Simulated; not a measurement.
LiPt: pressure against volume, fitted

```
CELL_PARAMETERS angstrom
2.72800 0.00000 0.00000
-1.36400 2.36252 0.00000
0.00000 0.00000 4.22600
ATOMIC_POSITIONS crystal
Li 0.00000 0.00000 0.50000
Pt 0.66667 0.33333 0.00000
```

Atom numbers follow the list: Li1, Pt2.

The cell is COD entry 1523302, as deposited and not checked against the literature; nothing was relaxed.

Spin polarisation is left out, and whether a magnetic state lies lower isn't shown here.

No spin–orbit coupling, which matters for the heavy atoms here.

All numbers below come from an electronic-structure code, DFT, PBEsol, all-electron LAPW, scalar-relativistic.

Numerical set-up: a Γ-centred 17×17×10 k mesh, Fermi–Dirac smearing of 0.03 eV, basis error target 0.5 meV/atom, no spin polarisation.

The cell is scaled evenly. Fractional coordinates are held (clamped ions).

```tsv
V (Å³/atom)	P (GPa)
12.801	7.72
13.346	1.11
13.482	-0.30
13.618	-1.63
13.754	-2.88
13.891	-4.05
14.163	-6.19
14.435	-8.08
```

(1) Fit a third-order Birch–Murnaghan curve to the pressures.

(2) Predict the pressure at the withheld volume, 13.073 Å³/atom.

## Answers

(1) P = (3B0/2)(y^(7/2) − y^(5/2))[1 + (3/4)(B0′ − 4)(y − 1)] with y = (V0/V)^(2/3) fits within 0.01 GPa for V0 = 13.452 Å³/atom, B0 = 137.1 GPa and B0′ = 5.10.

(2) There y = 1.0192, so the fit gives 4.21 GPa; the run gave 4.21 GPa.

Time and hardware: 9 timed runs behind this (inputs of 2 atoms) needed 79 s to 1.8 min of wall time each (median 85 s), on one thread of various Arm Neoverse and Intel Xeon processors. Launch command: `dft run input.yaml --threads 1 --pin off --max-ram 3072MiB --backend cpu --events-out ev --progress --plain --runs-dir out`. The hosts were shared, and the program was a development build.
